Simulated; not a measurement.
# Pb (P6_3/mmc): equation of state

Aim: energy against volume of Pb in PBE, for its equilibrium volume and stiffness.

Program: an electronic-structure code. These are calculated values, not measurements. Logs are shortened: lines on timing, memory, paths and dates and some standing lists are left out, and cuts for length are marked.

## 1. The crystal as given

The structure is hexagonal, space group P6_3/mmc (No. 194). The conventional cell has a = 3.480 Å, b = 3.480 Å, c = 5.590 Å, α = 90.00°, β = 90.00°, γ = 120.00°. Pb (site symmetry -6m2) has 12 Pb at 3.44 to 3.48 Å as nearest neighbours.

This isn't the form of Pb at room conditions, which is fcc.

## 2. Single point, PBE, 27.55 Å³/atom (volume scaled by 0.94)

Contents of input.yaml:

```yaml
crystal:
  lattice:
    - [3.4089596583, 0.0, 0.0]
    - [-1.7044798292, 2.9522456646, 0.0]
    - [0.0, 0.0, 5.4758863477]
  atoms:
    - { symbol: Pb, position: [0.6666666667, 0.3333333333, 0.75] }
    - { symbol: Pb, position: [0.3333333333, 0.6666666667, 0.25] }
hamiltonian:
  xc: pbe
  pseudopotentials: { kind: paw }
kpoints:
  mp_grid: { grid: [9, 9, 5] }
scf:
  occupations: { method: fermi_dirac, width: 0.05 }
output:
  forces: true
  stress: true
  eigenvalues: true
  write_density: true
  write_potential: true
  elf: true
  volumetric_format: npy
```

Potentials or basis: built-in PAW.

On the command line:

```sh
dft run input.yaml --threads 2 --pin off --max-ram 5120MiB --backend cpu --events-out ev --progress --plain --runs-dir out
```

Output:

```text
Warning: RAYON_NUM_THREADS=2 ignored (pool sized by the plan → 2); use --threads N
Engine: dft, aarch64-unknown-linux-gnu
Pseudopotentials: kind: paw
Pseudopotential: Pb, paw, valence charge 14, recommended cutoff 420 eV (normal), Pb.paw
Functional definition: PBE
  parameter kappa = 0.804
  parameter beta = 0.06672455060314922
  exchange = pbe_x(kappa = kappa, mu = beta*pi^2/3)
  correlation = pbe_c(beta = beta)
Crystal: 2 atoms, lattice volume = 55.110 Å³
Basis set: ecut = 420 eV, 1087 PW (Γ), exchange–correlation on 48×48×80 points (8 copies of the dense FFT grid, shifted against one another)
Bands: 18, of which v1, the nominal top of the filled ones, is band 14 counted from 1 (13 counted from 0)
Symmetry: 24 space group operations
Space group: P63/mmc (ITA 194), of the structure as read, at distance tolerance 3.8e-5 Å
k-points: 36 of 405
Non-local potential: Pb, projectors of the file, l = 0: 2, l = 1: 2, l = 2: 2, l = 3: 2
PAW form: soft (Blöchl's): semilocal exchange-correlation on the pseudo side does not see the compensation charge
PAW one-centre angular grid: Pb, 590 points (default); XC on 64 Gauss nodes
Initial density: superposition of atomic densities (neutral atoms: chi_scale 0, normalization atom), corrected by the library's trained network
Initial wavefunctions: pseudopotential atomic-orbital guess
Functional: x = pbe(κ = 0.804, μ = 0.2195149727645171), c = pbe(β = 0.06672455060314922)
SCF iter   1: F=—  HF=-23812.585896 eV  |F-HF|=—  |Δ(HF+E_count)|=         —  Δρ=1.63e-3  dr2=2.04e-3  ethr=1.77e-3  ⟨swp⟩=6.5  Hψ=3254  notcnv=0
preconditioner: auto → Resta (q_TF=auto, 2.437 Å⁻¹)  ε∞=3.4  [insulator: Δε(μ)=0.172 eV  Ē_g=17.178 eV  σ=0.050 eV  W_gap=0.61  n_scr=22 (ndim 8)  ℏωp=26.5 eV  f_vac=0.000  D(μ)=0.92/eV (n_scr^D=2)  ε∞_Penn≈3.4]
SCF iter   2: F=—  HF=-23812.583644 eV  |F-HF|=—  |Δ(HF+E_count)|=   2.25e-3  Δρ=1.03e-3  dr2=7.62e-4  ethr=7.27e-6  ⟨swp⟩=2.1  Hψ=1393  notcnv=0
SCF iter   3: F=—  HF=-23812.583460 eV  |F-HF|=—  |Δ(HF+E_count)|=   1.85e-4  Δρ=4.34e-4  dr2=7.92e-5  ethr=2.72e-6  ⟨swp⟩=2.0  Hψ=1134  notcnv=0
SCF iter   4: F=—  HF=-23812.583431 eV  |F-HF|=—  |Δ(HF+E_count)|=   2.87e-5  Δρ=1.91e-4  dr2=1.40e-5  ethr=2.83e-7  ⟨swp⟩=2.8  Hψ=1160  notcnv=0
SCF iter   5: F=—  HF=-23812.583426 eV  |F-HF|=—  |Δ(HF+E_count)|=   4.73e-6  Δρ=6.34e-5  dr2=1.57e-6  ethr=5.01e-8  ⟨swp⟩=2.0  Hψ=1139  notcnv=0
SCF iter   6: F=—  HF=-23812.583425 eV  |F-HF|=—  |Δ(HF+E_count)|=   6.53e-7  Δρ=2.29e-5  dr2=2.02e-7  ethr=5.62e-9  ⟨swp⟩=2.1  Hψ=1054  notcnv=0
SCF iter   7: F=-23812.583425 eV  HF=-23812.583425 eV  |F-HF|=1.08e-8  |Δ(HF+E_count)|=   9.90e-8  Δρ=5.55e-6  dr2=1.08e-8  ethr=3.57e-10  ⟨swp⟩=9.8  Hψ=4420  notcnv=0
SCF 1 converged in 7 iterations: F = -23812.583425 eV  dr2 = 1.08e-8
SCF converged after 7 iterations
Free energy (F): -23812.583425 eV
Harris-Foulkes:  -23812.583425 eV  (|F-HF|=1.08e-8)
Internal energy: -23812.574912 eV  (E = F + TS)
E sigma→0 (E₀):  -23812.579169 eV
Entropy (-TS):   -0.008513 eV (-4.257 meV/atom)
Fermi energy:    12.428789 eV
--- Per-component energies (eV) ---
  E_band       = -34.565661
  E_kinetic    = 581.446300
  E_local      = -1902.063385  (includes V_loc(G=0)·N_el)
  E_nonlocal   = 699.338621
  E_hartree    = 762.110245
  E_xc         = -443.051188
  E_vxc        = -267.062056  (∫ρ·V_xc dr)
  E_paw        = -20811.718064  (= ΣΔE_a)
  E_vpaw       = -670.451064  (= ΣTr[D̂ρ^β])
  E_aug_tail   = 0.000094  (compensation charges beyond the density's cutoff)
  E_ewald      = -2698.637536
  E_smearing   = -0.008513  (= −TS)
  E_closure    = 0.000000  (closes the sum)
  Σ components = -23812.583425   (vs F -23812.583425, Δ=0.00e0)
--- Forces (eV/Å), atoms counted from 1 ---
  atom   1  Pb    -0.00000000     0.00000000     0.00000000
  atom   2  Pb     0.00000000    -0.00000000    -0.00000000
  max |Σ_I F_I| component: 9.25e-18 eV/Å
--- Stress (GPa, compression-positive) ---
        6.543642       0.000000       0.000000
        0.000000       6.543642       0.000000
        0.000000       0.000000      11.550010
  P = ⅓ Tr σ = 8.2124 GPa (82.124 kbar)
--- Band table (eV; the first three rows and the last of 36) ---
  k-point 0: bands = ["-4.7696", "-4.6971", "-4.6968", "-4.6968", "-4.6659", "-4.6659", "-4.6036", "-4.6036", "-4.3692", "-4.3692", "0.0134", "4.4039", "7.8090", "18.3735", "18.3735", "20.4190", "20.4190", "21.1607"]
  k-point 1: bands = ["-4.7590", "-4.7146", "-4.7146", "-4.6996", "-4.6788", "-4.6788", "-4.5604", "-4.5604", "-4.3816", "-4.3816", "0.2318", "3.4116", "9.2499", "18.5482", "18.5482", "18.7841", "20.2176", "20.2176"]
  k-point 2: bands = ["-4.7345", "-4.7228", "-4.7228", "-4.7113", "-4.7056", "-4.7056", "-4.4859", "-4.4859", "-4.4211", "-4.4211", "0.8923", "1.9873", "12.0090", "15.2795", "19.0308", "19.0308", "19.6757", "19.6757"]
  k-point 35: bands = ["-4.7599", "-4.7599", "-4.6872", "-4.5693", "-4.5576", "-4.5576", "-4.5323", "-4.5291", "-4.3619", "-4.3619", "5.4393", "5.4393", "9.7567", "9.7567", "10.2371", "11.3103", "17.4895", "17.4895"]
```

Run time: 1.4 s. Hardware: 2 threads of Arm Neoverse V1, shared host; peak memory 0.32 GiB.

What came out:

```
Free energy            : -23812.5834 eV
Pressure               : 8.2 GPa
Band gap on the k mesh : none (metal or under the smearing width)
```

## 3. Single point, PBE, 28.14 Å³/atom (volume scaled by 0.96)

input.yaml: that of step 2 with these lines changed.

```diff
@@ -2,5 +2,5 @@
   lattice:
-    - [3.4089596583, 0.0, 0.0]
-    - [-1.7044798292, 2.9522456646, 0.0]
-    - [0.0, 0.0, 5.4758863477]
+    - [3.4329672075, 0.0, 0.0]
+    - [-1.7164836037, 2.9730368121, 0.0]
+    - [0.0, 0.0, 5.5144501982]
   atoms:
@@ -19,5 +19 @@
   eigenvalues: true
-  write_density: true
-  write_potential: true
-  elf: true
-  volumetric_format: npy
```

Potentials or basis: built-in PAW.

On the command line:

```sh
dft run input.yaml --threads 2 --pin off --max-ram 5120MiB --backend cpu --events-out ev --progress --plain --runs-dir out
```

Wall time 1.1 s (2 threads of Arm Neoverse V1, shared host); peak memory 0.32 GiB.

The run converged. Its results:

| Quantity | Value |
| --- | --- |
| Free energy | -23812.6379 eV |
| Pressure | 6.7 GPa |
| Band gap on the k mesh | none (metal or under the smearing width) |

## 4. Single point, PBE, 28.73 Å³/atom (volume scaled by 0.98)

input.yaml: that of step 3 with these lines changed.

```diff
@@ -2,5 +2,5 @@
   lattice:
-    - [3.4329672075, 0.0, 0.0]
-    - [-1.7164836037, 2.9730368121, 0.0]
-    - [0.0, 0.0, 5.5144501982]
+    - [3.4566435916, 0.0, 0.0]
+    - [-1.7283217958, 2.9935411621, 0.0]
+    - [0.0, 0.0, 5.552482091]
   atoms:
```

Potentials or basis: built-in PAW.

On the command line:

```sh
dft run input.yaml --threads 2 --pin off --max-ram 5120MiB --backend cpu --events-out ev --progress --plain --runs-dir out
```

Output:

```text
Warning: RAYON_NUM_THREADS=2 ignored (pool sized by the plan → 2); use --threads N
[... 8 set-up lines as earlier in the session ...]
Crystal: 2 atoms, lattice volume = 57.455 Å³
Basis set: ecut = 420 eV, 1105 PW (Γ), exchange–correlation on 48×48×80 points (8 copies of the dense FFT grid, shifted against one another)
Bands: 18, of which v1, the nominal top of the filled ones, is band 14 counted from 1 (13 counted from 0)
[... 1 set-up line as earlier in the session ...]
Space group: P63/mmc (ITA 194), of the structure as read, at distance tolerance 3.9e-5 Å
k-points: 36 of 405
[... 6 set-up lines as earlier in the session ...]
SCF iter   1: F=—  HF=-23812.684008 eV  |F-HF|=—  |Δ(HF+E_count)|=         —  Δρ=1.58e-3  dr2=2.03e-3  ethr=1.77e-3  ⟨swp⟩=6.5  Hψ=3224  notcnv=0
preconditioner: auto → Kerker (q_TF=auto, 2.420 Å⁻¹)  [metal: Δε(μ)=0.134 eV  Ē_g=17.000 eV  σ=0.050 eV  W_gap=0.50  n_scr=22 (ndim 8)  ℏωp=25.9 eV  f_vac=0.000  D(μ)=1.05/eV (n_scr^D=2)]
SCF iter   2: F=—  HF=-23812.682052 eV  |F-HF|=—  |Δ(HF+E_count)|=   1.96e-3  Δρ=1.10e-3  dr2=9.97e-4  ethr=7.25e-6  ⟨swp⟩=2.1  Hψ=1397  notcnv=0
SCF iter   3: F=—  HF=-23812.681797 eV  |F-HF|=—  |Δ(HF+E_count)|=   2.55e-4  Δρ=4.61e-4  dr2=1.04e-4  ethr=3.56e-6  ⟨swp⟩=2.9  Hψ=1165  notcnv=0
SCF iter   4: F=—  HF=-23812.681762 eV  |F-HF|=—  |Δ(HF+E_count)|=   3.49e-5  Δρ=2.63e-4  dr2=2.72e-5  ethr=3.71e-7  ⟨swp⟩=2.6  Hψ=1162  notcnv=0
SCF iter   5: F=—  HF=-23812.681754 eV  |F-HF|=—  |Δ(HF+E_count)|=   7.95e-6  Δρ=6.01e-5  dr2=1.34e-6  ethr=9.70e-8  ⟨swp⟩=2.0  Hψ=1132  notcnv=0
SCF iter   6: F=—  HF=-23812.681754 eV  |F-HF|=—  |Δ(HF+E_count)|=   2.36e-7  Δρ=2.36e-5  dr2=2.06e-7  ethr=4.79e-9  ⟨swp⟩=3.0  Hψ=1185  notcnv=0
SCF iter   7: F=-23812.681754 eV  HF=-23812.681754 eV  |F-HF|=7.13e-9  |Δ(HF+E_count)|=   8.29e-8  Δρ=4.56e-6  dr2=8.24e-9  ethr=3.57e-10  ⟨swp⟩=5.8  Hψ=2824  notcnv=0
SCF 1 converged in 7 iterations: F = -23812.681754 eV  dr2 = 8.24e-9
SCF converged after 7 iterations
Free energy (F): -23812.681754 eV
Harris-Foulkes:  -23812.681754 eV  (|F-HF|=7.13e-9)
Internal energy: -23812.672229 eV  (E = F + TS)
E sigma→0 (E₀):  -23812.676991 eV
Entropy (-TS):   -0.009524 eV (-4.762 meV/atom)
Fermi energy:    11.759095 eV
--- Per-component energies (eV) ---
  E_band       = -51.936671
  E_kinetic    = 579.966831
  E_local      = -1958.233039  (includes V_loc(G=0)·N_el)
  E_nonlocal   = 699.249257
  E_hartree    = 781.698691
  E_xc         = -442.445062
  E_vxc        = -266.227225  (∫ρ·V_xc dr)
  E_paw        = -20811.498804  (= ΣΔE_a)
  E_vpaw       = -670.093943  (= ΣTr[D̂ρ^β])
  E_aug_tail   = 0.000090  (compensation charges beyond the density's cutoff)
  E_ewald      = -2661.410194
  E_smearing   = -0.009524  (= −TS)
  E_closure    = -0.000000  (closes the sum)
  Σ components = -23812.681754   (vs F -23812.681754, Δ=0.00e0)
--- Forces (eV/Å), atoms counted from 1 ---
  atom   1  Pb    -0.00000000    -0.00000000     0.00000000
  atom   2  Pb    -0.00000000     0.00000000     0.00000000
  max |Σ_I F_I| component: 2.78e-17 eV/Å
--- Stress (GPa, compression-positive) ---
        3.895346       0.000000       0.000000
        0.000000       3.895346       0.000000
        0.000000       0.000000       8.213321
  P = ⅓ Tr σ = 5.3347 GPa (53.347 kbar)
--- Band table (eV; the first three rows and the last of 36) ---
  k-point 0: bands = ["-5.3770", "-5.3223", "-5.3223", "-5.3207", "-5.2956", "-5.2956", "-5.2388", "-5.2388", "-5.0303", "-5.0303", "-0.3417", "3.7705", "7.3618", "17.4681", "17.4681", "19.4171", "19.4171", "20.1195"]
  k-point 1: bands = ["-5.3687", "-5.3380", "-5.3380", "-5.3225", "-5.3069", "-5.3069", "-5.2006", "-5.2006", "-5.0415", "-5.0415", "-0.1322", "2.8751", "8.6916", "17.6355", "17.6355", "17.8399", "19.2255", "19.2255"]
  k-point 2: bands = ["-5.3493", "-5.3453", "-5.3453", "-5.3313", "-5.3303", "-5.3303", "-5.1346", "-5.1346", "-5.0769", "-5.0769", "0.4992", "1.5398", "11.3190", "14.4634", "18.0967", "18.0967", "18.7107", "18.7107"]
  k-point 35: bands = ["-5.3733", "-5.3733", "-5.3096", "-5.2056", "-5.1965", "-5.1965", "-5.1752", "-5.1722", "-5.0234", "-5.0234", "4.7429", "4.7429", "9.2144", "9.2144", "9.6880", "10.7199", "16.6332", "16.6332"]
```

Run time: 1.2 s. Hardware: 2 threads of Arm Neoverse V1, shared host; peak memory 0.32 GiB.

What came out:

```yaml
Free_energy: -23812.6818 eV
Pressure: 5.3 GPa
Band_gap_on_the_k_mesh: none (metal or under the smearing width)
```

## 5. Single point, PBE, 29.31 Å³/atom

input.yaml: that of step 4 with these lines changed.

```diff
@@ -2,5 +2,5 @@
   lattice:
-    - [3.4566435916, 0.0, 0.0]
-    - [-1.7283217958, 2.9935411621, 0.0]
-    - [0.0, 0.0, 5.552482091]
+    - [3.48, 0.0, 0.0]
+    - [-1.74, 3.0137684052, 0.0]
+    - [0.0, 0.0, 5.59]
   atoms:
```

On the command line:

```sh
dft run input.yaml --threads 2 --pin off --max-ram 5120MiB --backend cpu --events-out ev --progress --plain --runs-dir out
```

It took 1.2 s on 2 threads of Arm Neoverse V1, shared host; peak memory 0.32 GiB.

It converged, with:

* Free energy: -23812.7163 eV
* Pressure: 4.1 GPa
* Band gap on the k mesh: none (metal or under the smearing width)

## 6. Single point, PBE, 29.90 Å³/atom (volume scaled by 1.02)

input.yaml: that of step 5 with these lines changed.

```diff
@@ -2,5 +2,5 @@
   lattice:
-    - [3.48, 0.0, 0.0]
-    - [-1.74, 3.0137684052, 0.0]
-    - [0.0, 0.0, 5.59]
+    - [3.5030470293, 0.0, 0.0]
+    - [-1.7515235146, 3.033727718, 0.0]
+    - [0.0, 0.0, 5.6270209464]
   atoms:
```

Potentials or basis: built-in PAW.

On the command line:

```sh
dft run input.yaml --threads 2 --pin off --max-ram 5120MiB --backend cpu --events-out ev --progress --plain --runs-dir out
```

Run time: 1.3 s. Hardware: 2 threads of Arm Neoverse V1, shared host; peak memory 0.32 GiB.

Results (log left out):

| Property | Result |
| --- | --- |
| Free energy | -23812.7426 eV |
| Pressure | 3.1 GPa |
| Band gap on the k mesh | none (metal or under the smearing width) |

## 7. Single point, PBE, 30.49 Å³/atom (volume scaled by 1.04)

input.yaml: that of step 6 with these lines changed.

```diff
@@ -2,5 +2,5 @@
   lattice:
-    - [3.5030470293, 0.0, 0.0]
-    - [-1.7515235146, 3.033727718, 0.0]
-    - [0.0, 0.0, 5.6270209464]
+    - [3.5257947253, 0.0, 0.0]
+    - [-1.7628973626, 3.0534278007, 0.0]
+    - [0.0, 0.0, 5.6635610674]
   atoms:
```

On the command line:

```sh
dft run input.yaml --threads 2 --pin off --max-ram 5120MiB --backend cpu --events-out ev --progress --plain --runs-dir out
```

Run time: 1.1 s. Hardware: 2 threads of Arm Neoverse V1, shared host; peak memory 0.32 GiB.

Results (log left out):

| Property | Result |
| --- | --- |
| Free energy | -23812.7615 eV |
| Pressure | 2.1 GPa |
| Band gap on the k mesh | none (metal or under the smearing width) |

## 8. Single point, PBE, 31.07 Å³/atom (volume scaled by 1.06)

input.yaml: that of step 7 with these lines changed.

```diff
@@ -2,5 +2,5 @@
   lattice:
-    - [3.5257947253, 0.0, 0.0]
-    - [-1.7628973626, 3.0534278007, 0.0]
-    - [0.0, 0.0, 5.6635610674]
+    - [3.548252622, 0.0, 0.0]
+    - [-1.774126311, 3.0728769098, 0.0]
+    - [0.0, 0.0, 5.6996356773]
   atoms:
```

On the command line:

```sh
dft run input.yaml --threads 2 --pin off --max-ram 5120MiB --backend cpu --events-out ev --progress --plain --runs-dir out
```

It took 1.2 s on 2 threads of Arm Neoverse V1, shared host; peak memory 0.32 GiB.

The run converged. Its results:

| Property | Result |
| --- | --- |
| Free energy | -23812.7739 eV |
| Pressure | 1.3 GPa |
| Band gap on the k mesh | none (metal or under the smearing width) |

## 9. Equation of state, PBE

Potentials or basis: built-in PAW.

This step only gathers the single runs of the series.

Results:

```
Equilibrium volume                        : 32.13 Å³/atom (rough: see the caveat)
Bulk modulus at fixed shape and positions : 35 GPa (rough)
```

Energy against volume, from the lowest point:
```
volume (Å³/atom)  energy (meV/atom)
          27.555              95.25
          28.141              68.03
          28.727              46.08
          29.314              28.80
          29.900              15.66
          30.486               6.20
          31.073               0.00
```

Caveat: the minimum lies near or beyond the end of the volumes run; the cell was scaled at fixed shape and fractional positions, which overstates the stiffness of a crystal with free parameters, most of all of layers and chains.
